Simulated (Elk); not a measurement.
# Polar Kerr spectrum of Ho₂C (R-3m)

```
CELL_PARAMETERS angstrom
1.78477 1.03044 6.06571
-1.78477 1.03044 6.06571
0.00000 -2.06087 6.06571
ATOMIC_POSITIONS crystal
Ho 0.73975 0.73975 0.73975
Ho 0.26025 0.26025 0.26025
C 0.00000 0.00000 0.00000
```

The geometry is a structure from the Materials Project, held fixed and not relaxed.

Functional, mesh and filling: LDA, 8×8×8 k mesh, Fermi–Dirac smearing of 0.03 eV. Elk is version 11.2.3 with local patches, all-electron APW+lo. Site moments are integrated in spheres about the atoms. Seed fields start moments on Ho1↑, Ho2↑.

Spin–orbit coupling is on, with moments along z. The ground state is converged again, to looser thresholds, on a 12×12×12 mesh, where the moments are read and the optical conductivity of independent particles is summed with a Lorentzian width of 0.3 eV and a Drude term of the same width. θ + iε = −σxy/(σxx √(1 + 4πiσxx/ω)) for light along z, polarised along x, and the spin magnetisation along +z, which has the majority spins' angular momentum along −z.

| ħω (eV) | rotation θ (°) | ellipticity ε (°) | Re σxx (10¹⁵ s⁻¹) | ω Im σxy (10³⁰ s⁻²) |
| --- | --- | --- | --- | --- |
| 0.30 | -0.213 | +0.183 | 3.76 | +0.052 |
| 0.50 | -0.317 | +0.171 | 3.04 | +0.090 |
| 0.70 | -0.359 | +0.149 | 2.63 | +0.095 |
| 0.90 | -0.425 | +0.170 | 2.39 | +0.099 |
| 1.10 | -0.549 | +0.118 | 2.31 | +0.124 |
| 1.30 | -0.610 | -0.032 | 2.39 | +0.166 |
| 1.50 | -0.545 | -0.200 | 2.44 | +0.198 |
| 1.70 | -0.336 | -0.214 | 2.43 | +0.150 |
| 1.90 | -0.310 | -0.003 | 2.42 | +0.092 |
| 2.10 | -0.557 | +0.052 | 2.42 | +0.148 |
| 2.29 | -0.716 | -0.217 | 2.44 | +0.280 |
| 2.49 | -0.523 | -0.494 | 2.51 | +0.342 |
| 2.69 | -0.267 | -0.428 | 2.63 | +0.273 |
| 2.89 | -0.256 | -0.305 | 2.77 | +0.240 |
| 3.09 | -0.306 | -0.337 | 2.90 | +0.303 |
| 3.29 | -0.216 | -0.420 | 3.04 | +0.342 |
| 3.49 | -0.085 | -0.375 | 3.14 | +0.269 |
| 3.69 | -0.040 | -0.277 | 3.14 | +0.180 |
| 3.89 | -0.054 | -0.202 | 3.05 | +0.140 |
| 4.09 | -0.072 | -0.181 | 3.02 | +0.142 |
| 4.29 | -0.075 | -0.136 | 3.03 | +0.122 |
| 4.49 | -0.121 | -0.114 | 3.02 | +0.141 |
| 4.69 | -0.155 | -0.139 | 2.99 | +0.180 |
| 4.89 | -0.121 | -0.167 | 2.97 | +0.173 |
| 5.09 | -0.114 | -0.119 | 2.94 | +0.143 |
| 5.29 | -0.144 | -0.118 | 2.89 | +0.163 |
| 5.49 | -0.166 | -0.100 | 2.86 | +0.168 |
| 5.69 | -0.252 | -0.158 | 2.84 | +0.260 |
| 5.89 | -0.176 | -0.301 | 2.84 | +0.295 |
| 6.09 | -0.022 | -0.256 | 2.88 | +0.178 |
| 6.29 | -0.007 | -0.133 | 2.99 | +0.099 |
| 6.49 | -0.070 | -0.080 | 3.11 | +0.114 |
| 6.68 | -0.133 | -0.069 | 3.17 | +0.163 |
| 6.88 | -0.214 | -0.095 | 3.21 | +0.262 |

Q: What spin and orbital moments go with this spectrum?

A: Site moments (μB): Ho1 3.54, Ho2 3.54, C3 0.04. Cell moment 7.29 μB. Orbital moments in the spheres (μB, signed like the spin moments): Ho1 +4.903, Ho2 +4.903, C3 +0.002.

Elk makes no search for lower states. An unnamed-code run of the same cell ends with similar spin moments, but no second code checked the orbital moments or the optical spectrum, which moves with the basis, the empty states and the mesh. Without U a semilocal functional puts the f levels too near the Fermi level, which can change moments and the order of magnetic states; site and cell moments are spin moments. With open f shells a run can end in a state that isn't the lowest. Elk adds the coupling by second variation, which makes splittings of heavy p states low. The state reached may lie above the lowest one, so it isn't offered as the ground state. None of this fixes the real material's magnetic order: only patterns that fit the cell were computed, without spin fluctuations and on one mesh and smearing, with a functional that can overstate moments.

Run time: the Elk run behind this (3 atoms in its input) took 16 min on 2 threads of Intel Xeon 6975P-C (Granite Rapids). Launch command: `OMP_NUM_THREADS=2 elk`. The host was shared, so the time is rough.
